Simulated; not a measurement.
Input for the program (plane-wave DFT, PAW):

```yaml
crystal:
  lattice:
    - [5.1487, 0.0, 0.0]
    - [0.0, 5.2023, 0.0]
    - [-0.8477618041, 0.0, 5.2551587544]
  atoms:
    - { symbol: Zr, position: [0.2762, 0.0397, 0.209] }
    - { symbol: Zr, position: [0.7238, 0.5397, 0.291] }
    - { symbol: Zr, position: [0.7238, 0.9603, 0.791] }
    - { symbol: Zr, position: [0.2762, 0.4603, 0.709] }
    - { symbol: O, position: [0.449, 0.7559, 0.4792] }
    - { symbol: O, position: [0.551, 0.2559, 0.0208] }
    - { symbol: O, position: [0.551, 0.2441, 0.5208] }
    - { symbol: O, position: [0.449, 0.7441, 0.9792] }
    - { symbol: O, position: [0.0694, 0.3315, 0.3463] }
    - { symbol: O, position: [0.9306, 0.8315, 0.1537] }
    - { symbol: O, position: [0.9306, 0.6685, 0.6537] }
    - { symbol: O, position: [0.0694, 0.1685, 0.8463] }
basis:
  ecutwfc: 500
kpoints:
  mp_grid: { grid: [6, 6, 6] }
hamiltonian:
  xc: r2scan
scf:
  occupations: { method: gaussian, width: 0.02 }
output:
  forces: true
  stress: true
  eigenvalues: true
relax:
  adjacent_minimum: "off"
  f_tol: 0.01
  max_steps: 40
```

Command:
```bash
dft run input.yaml --threads 2 --pin off --max-ram 5120MiB --backend cpu --events-out ev --progress --plain --runs-dir out
```

Computed with DFT r2SCAN, scalar-relativistic, plane waves, PAW.

From the run's log, abridged:

```
Warning: output.stress: scf.convergence.dr2_threshold = 1e-7 eV (the SCF's general default) is looser than the 1.2e-9 eV advised for a printed stress (1e-10 eV for each atom of the cell: 12). ...
Pseudopotentials: kind: paw
Pseudopotential: Zr, paw, valence charge 12, recommended cutoff 500 eV (meta_gga)
Pseudopotential: O, paw, valence charge 6, recommended cutoff 500 eV (meta_gga)
Functional definition: r2SCAN
Crystal: 12 atoms, lattice volume = 140.760 Å³
Basis set: ecut = 500 eV, 3617 PW (Γ), exchange–correlation on 160×160×160 points (64 copies of the dense FFT grid, shifted against one another)
Bands: 60, of which v1, the nominal top of the filled ones, is band 48 counted from 1 (47 counted from 0)
Symmetry: 4 space group operations
Space group: P21/c (ITA 14), of the structure as read, at distance tolerance 5.2e-5 Å
k-points: 80 of 216
Initial density: superposition of atomic densities (neutral atoms: chi_scale 0, normalization atom), corrected by the library's trained network
Initial wavefunctions: pseudopotential atomic-orbital guess
Functional: x = r2scan, c = r2scan; τ floored in thin density (d = 2e-4 eV/Å³)
SCF iter   1: F=—  HF=-21352.674713 eV  |F-HF|=—  |Δ(HF+E_count)|=         —  Δρ=1.41e-2  dr2=3.35e-1  dr2_τ=7.38e-1  ethr=1.77e-3  ⟨swp⟩=5.9  Hψ=16859  notcnv=0  defer=29
SCF iter   2: F=—  HF=-21352.901270 eV  |F-HF|=—  |Δ(HF+E_count)|=   2.27e-1  Δρ=6.53e-3  dr2=2.61e-2  dr2_τ=1.28e-2  ethr=3.49e-4  ⟨swp⟩=2.0  Hψ=8547  notcnv=0  defer=457
SCF iter   3: F=—  HF=-21352.900529 eV  |F-HF|=—  |Δ(HF+E_count)|=   7.41e-4  Δρ=2.72e-3  dr2=5.44e-3  dr2_τ=7.50e-4  ethr=2.72e-5  ⟨swp⟩=2.5  Hψ=8639  notcnv=0  defer=457
SCF iter   4: F=—  HF=-21352.900679 eV  |F-HF|=—  |Δ(HF+E_count)|=   1.50e-4  Δρ=5.17e-4  dr2=2.30e-4  dr2_τ=4.88e-5  ethr=5.67e-6  ⟨swp⟩=2.0  Hψ=8241  notcnv=0  defer=457
SCF iter   5: F=—  HF=-21352.900718 eV  |F-HF|=—  |Δ(HF+E_count)|=   3.93e-5  Δρ=2.16e-4  dr2=5.52e-5  dr2_τ=1.01e-5  ethr=2.39e-7  ⟨swp⟩=2.0  Hψ=7203  notcnv=0  defer=457
SCF iter   6: F=—  HF=-21352.900719 eV  |F-HF|=—  |Δ(HF+E_count)|=   7.33e-7  Δρ=5.01e-5  dr2=3.32e-6  dr2_τ=2.77e-7  ethr=5.75e-8  ⟨swp⟩=2.0  Hψ=6270  notcnv=0  defer=457
SCF iter   7: F=-21352.900719 eV  HF=-21352.900720 eV  |F-HF|=6.38e-7  |Δ(HF+E_count)|=   7.37e-7  Δρ=2.51e-5  dr2=9.10e-7  dr2_τ=5.58e-8  ethr=2.60e-9  ⟨swp⟩=11.1  Hψ=20892  notcnv=0
SCF 1 converged in 7 iterations: F = -21352.900719 eV  dr2 = 9.10e-7
relax step   1: F+E_penalty+E_count = -21352.90071897 eV  Δ(F+E_penalty+E_count) = +0.000e0 eV  max|allowed force component| = 1.082e-1 eV/Å  Δτ_max = 0.0000 Å  (7 SCF iters, dr2 threshold 2.50e-6 eV, accepted)
Initial density: handed on by an earlier stage of this run
Initial wavefunctions: those handed on with the density
SCF iter   1: F=—  HF=-21352.897712 eV  |F-HF|=—  |Δ(HF+E_count)|=         —  Δρ=1.33e-3  dr2=1.12e-3  dr2_τ=4.45e-2  ethr=1.17e-6  ⟨swp⟩=2.0  Hψ=14661  notcnv=0  defer=462
SCF iter   2: F=—  HF=-21352.903227 eV  |F-HF|=—  |Δ(HF+E_count)|=   5.52e-3  Δρ=7.16e-4  dr2=3.21e-4  dr2_τ=4.89e-5  ethr=1.17e-6  ⟨swp⟩=2.0  Hψ=8676  notcnv=0  defer=462
SCF iter   3: F=—  HF=-21352.903259 eV  |F-HF|=—  |Δ(HF+E_count)|=   3.17e-5  Δρ=2.07e-4  dr2=3.85e-5  dr2_τ=1.06e-5  ethr=3.34e-7  ⟨swp⟩=2.8  Hψ=8888  notcnv=0  defer=462
SCF iter   4: F=—  HF=-21352.903267 eV  |F-HF|=—  |Δ(HF+E_count)|=   8.47e-6  Δρ=6.97e-5  dr2=3.56e-6  dr2_τ=1.08e-6  ethr=4.01e-8  ⟨swp⟩=2.0  Hψ=6898  notcnv=0  defer=462
SCF iter   5: F=-21352.903270 eV  HF=-21352.903269 eV  |F-HF|=5.47e-7  |Δ(HF+E_count)|=   2.14e-6  Δρ=3.04e-5  dr2=5.84e-7  dr2_τ=1.01e-7  ethr=7.63e-10  ⟨swp⟩=9.9  Hψ=21845  notcnv=0
SCF 2 converged in 5 iterations: F = -21352.903270 eV  dr2 = 5.84e-7
relax step   2: F+E_penalty+E_count = -21352.90326970 eV  Δ(F+E_penalty+E_count) = -2.551e-3 eV  max|allowed force component| = 7.268e-2 eV/Å  Δτ_max = 0.0097 Å  (5 SCF iters, dr2 threshold 7.32e-7 eV, accepted)
SCF iter   1: F=—  HF=-21352.904008 eV  |F-HF|=—  |Δ(HF+E_count)|=         —  Δρ=4.68e-4  dr2=1.49e-4  dr2_τ=5.48e-3  ethr=1.42e-6  ⟨swp⟩=2.7  Hψ=12527  notcnv=0  defer=462
SCF iter   2: F=—  HF=-21352.904822 eV  |F-HF|=—  |Δ(HF+E_count)|=   8.14e-4  Δρ=2.53e-4  dr2=4.28e-5  dr2_τ=5.81e-6  ethr=1.55e-7  ⟨swp⟩=2.0  Hψ=9360  notcnv=0  defer=462
SCF iter   3: F=—  HF=-21352.904821 eV  |F-HF|=—  |Δ(HF+E_count)|=   5.99e-7  Δρ=5.29e-5  dr2=2.02e-6  dr2_τ=8.51e-7  ethr=4.46e-8  ⟨swp⟩=2.4  Hψ=7341  notcnv=0  defer=462
SCF iter   4: F=—  HF=-21352.904823 eV  |F-HF|=—  |Δ(HF+E_count)|=   1.51e-6  Δρ=2.24e-5  dr2=3.67e-7  dr2_τ=7.87e-8  ethr=3.44e-10  ⟨swp⟩=10.1  Hψ=21510  notcnv=0
SCF iter   5: F=-21352.904823 eV  HF=-21352.904823 eV  |F-HF|=5.07e-9  |Δ(HF+E_count)|=   1.90e-7  Δρ=1.04e-5  dr2=1.00e-7  dr2_τ=1.78e-8  ethr=3.44e-10  ⟨swp⟩=4.0  Hψ=14688  notcnv=0
SCF 3 converged in 5 iterations: F = -21352.904823 eV  dr2 = 1.00e-7
relax step   3: F+E_penalty+E_count = -21352.90482272 eV  Δ(F+E_penalty+E_count) = -1.553e-3 eV  max|allowed force component| = 4.563e-2 eV/Å  Δτ_max = 0.0039 Å  (5 SCF iters, dr2 threshold 3.30e-7 eV, accepted)
SCF iter   1: F=—  HF=-21352.903351 eV  |F-HF|=—  |Δ(HF+E_count)|=         —  Δρ=7.67e-4  dr2=6.28e-4  dr2_τ=1.40e-2  ethr=3.83e-6  ⟨swp⟩=2.6  Hψ=11981  notcnv=0  defer=458
SCF iter   2: F=—  HF=-21352.905590 eV  |F-HF|=—  |Δ(HF+E_count)|=   2.24e-3  Δρ=4.22e-4  dr2=1.82e-4  dr2_τ=1.49e-5  ethr=6.54e-7  ⟨swp⟩=2.0  Hψ=9779  notcnv=0  defer=458
SCF iter   3: F=—  HF=-21352.905565 eV  |F-HF|=—  |Δ(HF+E_count)|=   2.53e-5  Δρ=1.37e-4  dr2=1.54e-5  dr2_τ=4.45e-6  ethr=1.90e-7  ⟨swp⟩=2.0  Hψ=6739  notcnv=0  defer=458
SCF iter   4: F=—  HF=-21352.905569 eV  |F-HF|=—  |Δ(HF+E_count)|=   4.10e-6  Δρ=5.68e-5  dr2=2.10e-6  dr2_τ=4.34e-7  ethr=1.60e-8  ⟨swp⟩=2.0  Hψ=6794  notcnv=0  defer=458
SCF iter   5: F=-21352.905570 eV  HF=-21352.905570 eV  |F-HF|=1.49e-7  |Δ(HF+E_count)|=   1.44e-6  Δρ=2.44e-5  dr2=4.53e-7  dr2_τ=7.02e-8  ethr=8.55e-10  ⟨swp⟩=9.1  Hψ=20102  notcnv=0
SCF 4 converged in 5 iterations: F = -21352.905570 eV  dr2 = 4.53e-7
relax step   4: F+E_penalty+E_count = -21352.90557030 eV  Δ(F+E_penalty+E_count) = -7.476e-4 eV  max|allowed force component| = 2.512e-2 eV/Å  Δτ_max = 0.0052 Å  (5 SCF iters, dr2 threshold 8.21e-7 eV, accepted)
SCF iter   1: F=—  HF=-21352.905541 eV  |F-HF|=—  |Δ(HF+E_count)|=         —  Δρ=2.81e-4  dr2=6.37e-5  dr2_τ=2.68e-3  ethr=1.48e-6  ⟨swp⟩=2.0  Hψ=9166  notcnv=0  defer=458
SCF iter   2: F=—  HF=-21352.905632 eV  |F-HF|=—  |Δ(HF+E_count)|=   9.18e-5  Δρ=1.54e-4  dr2=2.63e-5  dr2_τ=1.80e-6  ethr=6.63e-8  ⟨swp⟩=2.0  Hψ=8966  notcnv=0  defer=458
SCF iter   3: F=—  HF=-21352.905630 eV  |F-HF|=—  |Δ(HF+E_count)|=   2.19e-6  Δρ=5.41e-5  dr2=1.82e-6  dr2_τ=7.04e-7  ethr=2.74e-8  ⟨swp⟩=2.0  Hψ=6577  notcnv=0  defer=458
SCF iter   4: F=—  HF=-21352.905632 eV  |F-HF|=—  |Δ(HF+E_count)|=   1.96e-6  Δρ=2.62e-5  dr2=4.55e-7  dr2_τ=6.42e-8  ethr=1.90e-9  ⟨swp⟩=2.0  Hψ=6458  notcnv=0  defer=458
SCF iter   5: F=-21352.905632 eV  HF=-21352.905632 eV  |F-HF|=5.93e-9  |Δ(HF+E_count)|=   2.85e-7  Δρ=1.32e-5  dr2=1.41e-7  dr2_τ=2.08e-8  ethr=1.99e-10  ⟨swp⟩=8.2  Hψ=18033  notcnv=0
SCF 5 converged in 5 iterations: F = -21352.905632 eV  dr2 = 1.41e-7
relax step   5: F+E_penalty+E_count = -21352.90563241 eV  Δ(F+E_penalty+E_count) = -6.211e-5 eV  max|allowed force component| = 2.146e-3 eV/Å  Δτ_max = 0.0038 Å  (5 SCF iters, dr2 threshold 1.91e-7 eV, accepted)
SCF iter   1: F=—  HF=-21352.905632 eV  |F-HF|=—  |Δ(HF+E_count)|=         —  Δρ=1.32e-5  dr2=1.41e-7  dr2_τ=2.08e-8  ethr=1.46e-10  ⟨swp⟩=1.0  Hψ=11680  notcnv=0
SCF iter   2: F=-21352.905632 eV  HF=-21352.905632 eV  |F-HF|=1.36e-8  |Δ(HF+E_count)|=   4.14e-8  Δρ=6.15e-6  dr2=2.68e-8  dr2_τ=4.69e-9  ethr=1.04e-10  ⟨swp⟩=2.0  Hψ=15862  notcnv=0
SCF 6 converged in 2 iterations: F = -21352.905632 eV  dr2 = 2.68e-8
relax step   6: F+E_penalty+E_count = -21352.90563246 eV  Δ(F+E_penalty+E_count) = -4.898e-8 eV  max|allowed force component| = 2.139e-3 eV/Å  Δτ_max = 0.0000 Å  (2 SCF iters, accepted)
SCF iter   1: F=—  HF=-21352.905632 eV  |F-HF|=—  |Δ(HF+E_count)|=         —  Δρ=6.15e-6  dr2=2.68e-8  dr2_τ=4.69e-9  ethr=2.79e-11  ⟨swp⟩=1.0  Hψ=13328  notcnv=0
SCF iter   2: F=-21352.905632 eV  HF=-21352.905632 eV  |F-HF|=6.95e-9  |Δ(HF+E_count)|=   1.06e-8  Δρ=3.34e-6  dr2=8.20e-9  dr2_τ=9.12e-10  ethr=2.79e-11  ⟨swp⟩=3.0  Hψ=11456  notcnv=0
SCF 7 converged in 2 iterations: F = -21352.905632 eV  dr2 = 8.20e-9
SCF converged after 2 iterations
Free energy (F): -21352.905632 eV
Harris-Foulkes:  -21352.905632 eV  (|F-HF|=6.95e-9)
Internal energy: -21352.905632 eV  (E = F + TS)
E sigma→0 (E₀):  -21352.905632 eV
Fermi energy:    12.261899 eV
--- Per-component energies (eV) ---
  E_band       = -442.785978
  E_kinetic    = 2757.078070
  E_local      = -5077.155994  (includes V_loc(G=0)·N_el)
  E_nonlocal   = 678.252855
  E_hartree    = 1705.746225
  E_xc         = -1221.641785
  E_vxc        = -1704.953430  (∫ρ·V_xc dr)
  E_paw        = -13158.518807  (= ΣΔE_a)
  E_vpaw       = -611.483651  (= ΣTr[D̂ρ^β])
  E_aug_tail   = 0.008202  (compensation charges beyond the density's cutoff)
  E_vtau       = 103.975533  (kinetic-family band-sum trace: ∫τ·v_τ [+ j·A + Jᵃ·Aᵃ] dr)
  E_ewald      = -7035.759904
  E_core_change = -0.914494  (= ΣΔE_core)
  E_smearing   =  0.000000  (= −TS)
--- Forces (eV/Å), atoms counted from 1 ---
  atom   1  Zr    -0.00022323    -0.00214118     0.00170599
  atom   2  Zr     0.00022323    -0.00214118    -0.00170599
  atom   3  Zr     0.00022323     0.00214118    -0.00170599
  atom   4  Zr    -0.00022323     0.00214118     0.00170599
  atom   5  O     -0.00011322     0.00098595     0.00098845
  atom   6  O      0.00011322     0.00098595    -0.00098845
  atom   7  O      0.00011322    -0.00098595    -0.00098845
  atom   8  O     -0.00011322    -0.00098595     0.00098845
  atom   9  O     -0.00172262     0.00092578    -0.00098203
  atom  10  O      0.00172262     0.00092578     0.00098203
  atom  11  O      0.00172262    -0.00092578     0.00098203
  atom  12  O     -0.00172262    -0.00092578    -0.00098203
--- Stress (GPa, compression-positive) ---
        1.016682       0.000000      -0.360571
        0.000000       2.183009       0.000000
       -0.360568       0.000000       1.030672
  P = ⅓ Tr σ = 1.4101 GPa (14.101 kbar)
--- Band table (eV; the first three rows and the last of 80) ---
  k-point 0: bands = ["-38.8209", "-38.7551", "-38.7484", "-38.7476", "-16.8046", "-16.7449", "-16.7292", "-16.3729", "-16.2697", "-16.1984", "-16.1382", "-16.1063", "-16.0668", "-16.0395", "-15.9923", "-15.9122", "-8.4177", "-7.4704", "-7.2894", "-7.1893", "-6.6316", "-6.5264", "-6.2857", "-6.1812", "5.1335", "5.1351", "5.5696", "5.7099", "5.7506", "6.0945", "6.8923", "7.0338", "7.3337", "7.5197", "7.6236", "7.6732", "8.2715", "8.3231", "8.3776", "8.3896", "8.5309", "8.9824", "9.0414", "9.3629", "9.5542", "9.6840", "9.9598", "10.1731", "14.7084", "15.0956", "15.3583", "15.6531", "15.7207", "16.1365", "16.2702", "16.5477", "16.5661", "17.1439", "17.2983", "17.3419"]
  k-point 1: bands = ["-38.8165", "-38.7591", "-38.7484", "-38.7481", "-16.7778", "-16.7167", "-16.6858", "-16.4022", "-16.3168", "-16.1745", "-16.1335", "-16.1271", "-16.0702", "-16.0356", "-15.9988", "-15.9595", "-8.3039", "-7.4381", "-7.2834", "-7.1578", "-6.6637", "-6.5796", "-6.3521", "-6.2102", "5.1960", "5.2664", "5.6307", "5.7918", "5.9141", "6.1855", "6.8093", "7.0263", "7.2447", "7.4059", "7.6185", "7.7838", "7.9937", "8.1932", "8.3385", "8.5330", "8.5797", "8.8247", "8.9889", "9.3958", "9.4649", "9.6527", "9.8679", "10.0727", "14.7433", "15.0988", "15.2007", "15.6324", "15.8941", "16.1350", "16.4042", "16.4887", "16.7154", "16.9482", "17.3489", "17.6263"]
  k-point 2: bands = ["-38.8043", "-38.7710", "-38.7484", "-38.7484", "-16.6997", "-16.6439", "-16.5720", "-16.4590", "-16.4315", "-16.2063", "-16.1270", "-16.1233", "-16.0880", "-16.0551", "-16.0241", "-16.0146", "-7.9988", "-7.3555", "-7.2747", "-7.2335", "-6.6983", "-6.6080", "-6.5002", "-6.3151", "5.3762", "5.6228", "5.7373", "5.9681", "6.3447", "6.5085", "6.5975", "6.8285", "6.8797", "7.4783", "7.5327", "7.6565", "7.8275", "7.9524", "8.2114", "8.4038", "8.6802", "8.7438", "8.9043", "9.1967", "9.5715", "9.6159", "9.6525", "9.8357", "14.8220", "15.0581", "15.1588", "15.4212", "16.1274", "16.1407", "16.5889", "16.6263", "16.7751", "16.8403", "17.4030", "17.6806"]
  k-point 79: bands = ["-38.7763", "-38.7763", "-38.7596", "-38.7596", "-16.7562", "-16.7562", "-16.7054", "-16.7054", "-16.1479", "-16.1479", "-16.0669", "-16.0669", "-16.0521", "-16.0521", "-15.9759", "-15.9759", "-7.7374", "-7.7374", "-7.4944", "-7.4944", "-6.4302", "-6.4302", "-6.3187", "-6.3187", "5.8594", "5.8594", "6.1482", "6.1482", "6.3289", "6.3289", "6.7129", "6.7129", "7.4359", "7.4359", "7.5090", "7.5090", "7.9493", "7.9493", "8.0494", "8.0494", "8.6703", "8.6703", "8.9609", "8.9609", "9.1538", "9.1538", "9.4835", "9.4835", "14.8135", "14.8135", "15.3444", "15.3444", "15.7251", "15.7251", "16.0534", "16.0534", "16.9364", "16.9364", "16.9389", "16.9389"]
--- Relaxed structure (6 steps of the walk, 6 accepted, 0 SCFs on fresh bases) ---
  F+E_penalty+E_count = -21352.90563246 eV   max|allowed force component| = 2.139e-3 eV/Å
  atoms:
    - { symbol: Zr, position: [0.27615406, 0.04152951, 0.20971704] }
    - { symbol: Zr, position: [0.72384593, 0.54152951, 0.29028295] }
    - { symbol: Zr, position: [0.72384593, 0.95847048, 0.79028295] }
    - { symbol: Zr, position: [0.27615406, 0.45847048, 0.70971704] }
    - { symbol: O, position: [0.44922422, 0.75726797, 0.47822686] }
    - { symbol: O, position: [0.55077577, 0.25726797, 0.02177313] }
    - { symbol: O, position: [0.55077577, 0.24273202, 0.52177313] }
    - { symbol: O, position: [0.44922422, 0.74273202, 0.97822686] }
    - { symbol: O, position: [0.06961940, 0.33357033, 0.34417396] }
    - { symbol: O, position: [0.93038059, 0.83357033, 0.15582603] }
    - { symbol: O, position: [0.93038059, 0.66642966, 0.65582603] }
    - { symbol: O, position: [0.06961940, 0.16642966, 0.84417396] }
```

The relaxation met its thresholds.

It took 3.9 min on 2 threads of Arm Neoverse V2, with other jobs on the host, peak memory 1 GiB.